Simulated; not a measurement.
Calculated coordination and Cl-37 quadrupole coupling for Ca3C3Cl2

Cell: a computed structure from the Materials Project (it need not be an observed phase), atoms as given.

Space group Cmcm (No. 63); a = 3.8405, b = 13.4200, c = 11.5230 Å.

```csv
site,Wyckoff,site symmetry,x,y,z
Ca1,8f,m..,0.5000,0.8440,0.5611
Ca5,4c,m2m,0.5000,0.3790,0.2500
C7,8f,m..,0.5000,0.2327,0.6354
C11,4c,m2m,0.5000,0.7573,0.2500
Cl13,4c,m2m,0.5000,0.9707,0.7500
Cl15,4a,2/m..,0.0000,0.0000,0.0000
```

One atom of each set is listed; the run and its k-mesh use a cell of 16 atoms with edges of 6.98, 6.98, 11.52 Å.

Level of theory: DFT, r2SCAN, plane waves and PAW, scalar-relativistic, 500 eV cutoff, Γ-centred 9×9×3 k-points, Fermi–Dirac smearing 0.05 eV.

Q(Cl-37) = -63.93 mb.

Q: Rank these Cl sites by |C_Q|, smallest first.
A. Cl13: 4 Ca at 2.76–2.79 Å
B. Cl15: 6 Ca at 2.93–3.31 Å

A: A (3.70 MHz, η = 0.27), B (4.97 MHz, η = 0.87).

Like point charges on the first shell alone (each adding as 1/d³) would give the same order.

Cost: the run behind this (16 atoms in its input) took 97 s of wall time on one thread of Intel Xeon 6975P-C (Granite Rapids). Launch command: `dft run input.yaml --threads 1 --pin off --max-ram 2560MiB --backend cpu --events-out ev --progress --plain --runs-dir out`. The host was shared, and the program was a development build.
